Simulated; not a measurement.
# CoCl2 (P-3m1) in the unnamed code: convergence with k mesh

Aim: find how far k mesh must go before the results for CoCl2 settle, at PBEsol. This setting moves, with any that are tied to it; all else stays.

All numbers are computed with the unnamed code; they aren't measurements. Logs are shortened: lines on timing, memory, paths and dates and some standing lists are left out, and cuts for length are marked.

**1. Starting point**

The structure is trigonal, space group P-3m1 (No. 164). Conventional cell: a = 3.540 Å, b = 3.540 Å, c = 5.973 Å, α = 90.00°, β = 90.00°, γ = 120.00°. Co (site symmetry -3m) has 6 Cl at 2.44 Å as nearest neighbours. Cl (site symmetry 3m) has 3 Co at 2.44 Å as nearest neighbours.

The cell comes from a database or a generator and needn't be the stable form of this composition.

**2. With k mesh 3 × 3 × 2**

Input file input.yaml:

```yaml
crystal:
  lattice:
    - [3.5400119547, 0.0, 0.0]
    - [-1.7700059773, 3.0657402824, 0.0]
    - [0.0, 0.0, 5.97250627]
  atoms:
    - { symbol: Co, position: [0.0, 0.0, 0.0], spin: 2.0 }
    - { symbol: Cl, position: [0.3333333333, 0.6666666667, 0.22174488] }
    - { symbol: Cl, position: [0.6666666667, 0.3333333333, 0.77825512] }
hamiltonian:
  xc: pbesol
  pseudopotentials: { kind: paw, source: jth, xc_functional: pbe }
magnetization:
  spin_polarized: true
kpoints:
  mp_grid: { grid: [3, 3, 2] }
scf:
  occupations: { method: methfessel_paxton, width: 0.05 }
output:
  forces: true
  stress: true
  eigenvalues: true
```

Potentials or basis: JTH PAW.

On the command line:

```sh
dft run input.yaml --threads 2 --pin off --max-ram 5632MiB --backend cpu --events-out ev --progress --plain --runs-dir out
```

The log of the run:

```text
Warning: the checks of this Co dataset prove no rule for summing its radial tables, as where they were carried onto another mesh than they were made on, and Gregory's rule is taken, under which a leading mesh point left out moves its sums only by what lay on the interval it spanned. That does not make them correct, and they differ from Quantum ESPRESSO's on this file; a re-export a fraction of a mesh step off can move them. hamiltonian.pseudopotentials.radial_quadrature: simpson_from_first_knot sums it by `pw.x`'s rule; on a PAW file no value gives `pw.x`'s numbers. What more to know: hamiltonian.pseudopotentials.radial_quadrature, in the input reference
Warning: the checks of this Cl dataset prove no rule for summing its radial tables, as where they were carried onto another mesh than they were made on, and Gregory's rule is taken, under which a leading mesh point left out moves its sums only by what lay on the interval it spanned. That does not make them correct, and they differ from Quantum ESPRESSO's on this file; a re-export a fraction of a mesh step off can move them. hamiltonian.pseudopotentials.radial_quadrature: simpson_from_first_knot sums it by `pw.x`'s rule; on a PAW file no value gives `pw.x`'s numbers. What more to know: hamiltonian.pseudopotentials.radial_quadrature, in the input reference
Warning: RAYON_NUM_THREADS=2 ignored (pool sized by the plan → 2); use --threads N
Engine: dft, aarch64-unknown-linux-gnu
Pseudopotentials: kind: paw
Pseudopotential: Co, paw, valence charge 17, recommended cutoff 1320 eV (normal), Co.paw
Pseudopotential: Cl, paw, valence charge 7, recommended cutoff 930 eV (normal), Cl.paw
Functional definition: PBEsol
  exchange = pbesol_x
  correlation = pbesol_c
Crystal: 3 atoms, lattice volume = 64.818 Å³
Basis set: ecut = 1320 eV, 7055 PW (Γ), exchange–correlation on 90×90×144 points (8 copies of the dense FFT grid, shifted against one another)
Bands: 21, of which v1, the nominal top of the filled ones, is band 16 counted from 1 (15 counted from 0)
Symmetry: 12 space group operations
Space group: P-3m1 (ITA 164), of the structure as read, at distance tolerance 4.0e-5 Å
Magnetic group: BNS 164.85 (UNI 1315), of the structure as read, at distance tolerance 4.0e-5 Å
k-points: 6 of 18
[... 44 lines left out ...]
Free energy (F): -7215.272790 eV
Harris-Foulkes:  -7215.272790 eV  (|F-HF|=4.60e-8)
Internal energy: -7215.273564 eV  (E = F + TS)
E sigma→0 (E₀):  -7215.272983 eV
Entropy (-TS):   0.000775 eV (0.258 meV/atom)
Fermi energy:    5.314406 eV
Step filling:    the computed levels leave a gap of 0.0358 eV = 0.7 smearing widths at the electron count; against every level under it full and every level over it empty, smearing changes F+E_penalty+E_count by +0.612 meV and its σ→0 estimate by +0.418 meV
--- Per-component energies (eV) ---
  E_band       = -489.655570
  E_kinetic    = 667.868835
  E_local      = -5949.094374  (includes V_loc(G=0)·N_el)
  E_nonlocal   = 977.164065
  E_hartree    = 2096.097290
  E_xc         = -333.326471
  E_vxc        = -371.803863  (∫ρ·V_xc dr)
  E_paw        = -2525.385729  (= ΣΔE_a)
  E_vpaw       = -5.965852  (= ΣTr[D̂ρ^β])
  E_aug_tail   = 0.000219  (compensation charges beyond the density's cutoff)
  E_ewald      = -2148.942806
  E_core_change = 0.345407  (= ΣΔE_core)
  E_smearing   = 0.000775  (= −TS)
  E_closure    = 0.000000  (closes the sum)
  Σ components = -7215.272790   (vs F -7215.272790, Δ=0.00e0)
--- Forces (eV/Å), atoms counted from 1 ---
  atom   1  Co    -0.00000000    -0.00000000     0.00000000
  atom   2  Cl    -0.00000000     0.00000000    -0.42299922
  atom   3  Cl     0.00000000     0.00000000     0.42299922
  max |Σ_I F_I| component: 3.70e-17 eV/Å
--- Stress (GPa, compression-positive) ---
       -3.811007       0.000000      -0.000000
        0.000000      -3.811007       0.000000
       -0.000000       0.000000      -2.653104
  P = ⅓ Tr σ = -3.4250 GPa (-34.250 kbar)
--- Band table (eV; the first three rows and the last of 12) ---
  k-point 0 ↑: bands = ["-90.9164", "-54.5647", "-54.1949", "-54.1949", "-10.7400", "-9.7706", "-0.3545", "0.7909", "0.7909", "2.9380", "3.0005", "3.0005", "3.1815", "3.1815", "3.2954", "4.8638", "4.8638", "9.0678", "10.6428", "13.8534", "13.8534"]
  k-point 1 ↑: bands = ["-90.9164", "-54.5647", "-54.1949", "-54.1949", "-10.6509", "-9.8943", "0.1584", "0.8005", "0.8005", "2.3088", "3.0007", "3.0007", "3.0624", "3.1375", "3.1375", "4.9105", "4.9105", "10.2401", "10.6617", "13.5518", "13.7342"]
  k-point 2 ↑: bands = ["-90.9163", "-54.5644", "-54.1975", "-54.1956", "-10.1414", "-9.6426", "-0.0706", "0.4234", "0.8755", "0.9416", "2.0612", "2.3757", "2.7591", "3.4042", "3.4314", "4.4652", "4.7621", "10.5849", "11.6037", "13.2182", "14.5042"]
  k-point 5 ↓: bands = ["-87.9895", "-51.5721", "-51.4096", "-51.4096", "-9.4155", "-9.4155", "0.3326", "0.5943", "0.5943", "1.6112", "2.4341", "2.4341", "5.2471", "5.3009", "5.3009", "6.7652", "6.7652", "11.8424", "12.9511", "12.9511", "14.0006"]
```

It took 5.5 s on 2 threads of Arm Neoverse V2, shared host; peak memory 0.49 GiB.

What came out:

| Property | Result |
| --- | --- |
| Free energy | -7215.2728 eV |
| Pressure | -3.4 GPa |
| Largest force | 0.423 eV/Å |
| Band gap on the k mesh | none (metal or under the smearing width) |
| Net moment | 3.00 μB per cell |
| Absolute moment | 3.03 μB per cell |
| Site moments | Co +2.48; Cl +0.20 μB |

**3. With k mesh 4 × 4 × 2**

input.yaml, as its differences from that of step 2:

```diff
@@ -15,3 +15,3 @@
 kpoints:
-  mp_grid: { grid: [3, 3, 2] }
+  mp_grid: { grid: [4, 4, 2] }
 scf:
```

Potentials or basis: JTH PAW.

On the command line:

```sh
dft run input.yaml --threads 2 --pin off --max-ram 5632MiB --backend cpu --events-out ev --progress --plain --runs-dir out
```

It took 7.4 s on 2 threads of Arm Neoverse V2, shared host; peak memory 0.51 GiB.

What came out:

```yaml
Free_energy: -7215.3062 eV
Pressure: -3.0 GPa
Largest_force: 0.321 eV/Å
Band_gap_on_the_k_mesh: 0.20 eV, indirect (least direct gap 0.22 eV)
Net_moment: 3.00 μB per cell
Absolute_moment: 3.03 μB per cell
Site_moments: Co +2.49; Cl +0.19 μB
```

**4. With k mesh 5 × 5 × 3**

input.yaml, as its differences from that of step 3:

```diff
@@ -15,3 +15,3 @@
 kpoints:
-  mp_grid: { grid: [4, 4, 2] }
+  mp_grid: { grid: [5, 5, 3] }
 scf:
```

On the command line:

```sh
dft run input.yaml --threads 2 --pin off --max-ram 5632MiB --backend cpu --events-out ev --progress --plain --runs-dir out
```

It took 9.4 s on 2 threads of Arm Neoverse V2, shared host; peak memory 0.55 GiB.

What came out:

```yaml
Free_energy: -7215.3132 eV
Pressure: -3.1 GPa
Largest_force: 0.326 eV/Å
Band_gap_on_the_k_mesh: 0.15 eV, direct
Net_moment: 3.00 μB per cell
Absolute_moment: 3.03 μB per cell
Site_moments: Co +2.49; Cl +0.19 μB
```

**5. With k mesh 6 × 6 × 4**

input.yaml, as its differences from that of step 4:

```diff
@@ -15,3 +15,3 @@
 kpoints:
-  mp_grid: { grid: [5, 5, 3] }
+  mp_grid: { grid: [6, 6, 4] }
 scf:
```

On the command line:

```sh
dft run input.yaml --threads 2 --pin off --max-ram 5632MiB --backend cpu --events-out ev --progress --plain --runs-dir out
```

Run time: 18 s. Hardware: 2 threads of Arm Neoverse V2, shared host; peak memory 0.67 GiB.

Results:

- Free energy: -7215.3122 eV
- Pressure: -3.0 GPa
- Largest force: 0.325 eV/Å
- Band gap on the k mesh: 0.07 eV, direct
- Net moment: 3.00 μB per cell
- Absolute moment: 3.03 μB per cell
- Site moments: Co +2.49; Cl +0.18 μB

**6. With k mesh 8 × 8 × 4**

input.yaml, as its differences from that of step 5:

```diff
@@ -15,3 +15,3 @@
 kpoints:
-  mp_grid: { grid: [6, 6, 4] }
+  mp_grid: { grid: [8, 8, 4] }
 scf:
```

Potentials or basis: JTH PAW.

On the command line:

```sh
dft run input.yaml --threads 2 --pin off --max-ram 5632MiB --backend cpu --events-out ev --progress --plain --runs-dir out
```

Wall time 24 s (2 threads of Arm Neoverse V2, shared host); peak memory 0.76 GiB.

Results (log left out):

```yaml
Free_energy: -7215.3133 eV
Pressure: -3.1 GPa
Largest_force: 0.326 eV/Å
Band_gap_on_the_k_mesh: 0.11 eV, direct
Net_moment: 3.00 μB per cell
Absolute_moment: 3.03 μB per cell
Site_moments: Co +2.49; Cl +0.19 μB
```

**7. With k mesh 10 × 10 × 5**

input.yaml, as its differences from that of step 6:

```diff
@@ -15,3 +15,3 @@
 kpoints:
-  mp_grid: { grid: [8, 8, 4] }
+  mp_grid: { grid: [10, 10, 5] }
 scf:
```

On the command line:

```sh
dft run input.yaml --threads 2 --pin off --max-ram 5632MiB --backend cpu --events-out ev --progress --plain --runs-dir out
```

Run time: 41 s. Hardware: 2 threads of Arm Neoverse V2, shared host; peak memory 0.94 GiB.

Results (log left out):

```
Free energy            : -7215.3132 eV
Pressure               : -3.1 GPa
Largest force          : 0.325 eV/Å
Band gap on the k mesh : 0.10 eV, indirect (least direct gap 0.11 eV)
Net moment             : 3.00 μB per cell
Absolute moment        : 3.03 μB per cell
Site moments           : Co +2.49; Cl +0.19 μB
```

**8. With k mesh 12 × 12 × 6**

input.yaml, as its differences from that of step 7:

```diff
@@ -15,3 +15,3 @@
 kpoints:
-  mp_grid: { grid: [10, 10, 5] }
+  mp_grid: { grid: [12, 12, 6] }
 scf:
```

On the command line:

```sh
dft run input.yaml --threads 2 --pin off --max-ram 5632MiB --backend cpu --events-out ev --progress --plain --runs-dir out
```

Wall time 72 s (2 threads of Arm Neoverse V2, shared host); peak memory 1.3 GiB.

It converged, with:

```
Free energy            : -7215.3132 eV
Pressure               : -3.1 GPa
Largest force          : 0.326 eV/Å
Band gap on the k mesh : 0.06 eV, direct
Net moment             : 3.00 μB per cell
Absolute moment        : 3.03 μB per cell
Site moments           : Co +2.49; Cl +0.19 μB
```

**9. With k mesh 14 × 14 × 8**

input.yaml, as its differences from that of step 8:

```diff
@@ -15,3 +15,3 @@
 kpoints:
-  mp_grid: { grid: [12, 12, 6] }
+  mp_grid: { grid: [14, 14, 8] }
 scf:
```

Potentials or basis: JTH PAW.

On the command line:

```sh
dft run input.yaml --threads 2 --pin off --max-ram 5632MiB --backend cpu --events-out ev --progress --plain --runs-dir out
```

It took 2.3 min on 2 threads of Arm Neoverse V2, shared host; peak memory 1.8 GiB.

The run converged. Its results:

```yaml
Free_energy: -7215.3132 eV
Pressure: -3.1 GPa
Largest_force: 0.326 eV/Å
Band_gap_on_the_k_mesh: 0.08 eV, direct
Net_moment: 3.00 μB per cell
Absolute_moment: 3.03 μB per cell
Site_moments: Co +2.49; Cl +0.19 μB
```

**10. Summary**

```csv
k mesh,"energy less the tightest run, at zero smearing (meV/atom)",pressure (GPa),largest force (eV/Å),gap on the mesh (eV),SCF cycles,CPU time (s),peak memory (GiB)
3 × 3 × 2,13.50,-3.43,0.423,0.000,17,10,0.49
4 × 4 × 2,2.38,-2.99,0.321,0.203,22,14,0.51
5 × 5 × 3,0.00,-3.07,0.326,0.150,20,18,0.55
6 × 6 × 4,0.31,-3.04,0.325,0.071,21,35,0.67
8 × 8 × 4,-0.04,-3.08,0.326,0.108,20,47,0.76
10 × 10 × 5,-0.01,-3.08,0.325,0.097,20,80,0.94
12 × 12 × 6,0.02,-3.08,0.326,0.064,21,140,1.3
14 × 14 × 8,0.00,-3.08,0.326,0.082,21,260,1.8
```

Against the tightest run, the energy stays within 1 meV/atom from 5 × 5 × 3 on; the pressure stays within 0.1 GPa from 4 × 4 × 2 on; the largest force stays within 0.005 eV/Å from 4 × 4 × 2 on. Not settled before the last step: the gap on the mesh (to 0.01 eV). Meshes of other sizes hit other points, so gaps and Fermi surfaces needn't settle smoothly. The tightest run that finished is the yardstick and may itself not be fully converged.

Caveats: this functional lacks dispersion, which binds the layers, so the pressure and a relaxed spacing across them are unreliable; a cell with one magnetic atom can't hold antiferromagnetic order, which such compounds often take.
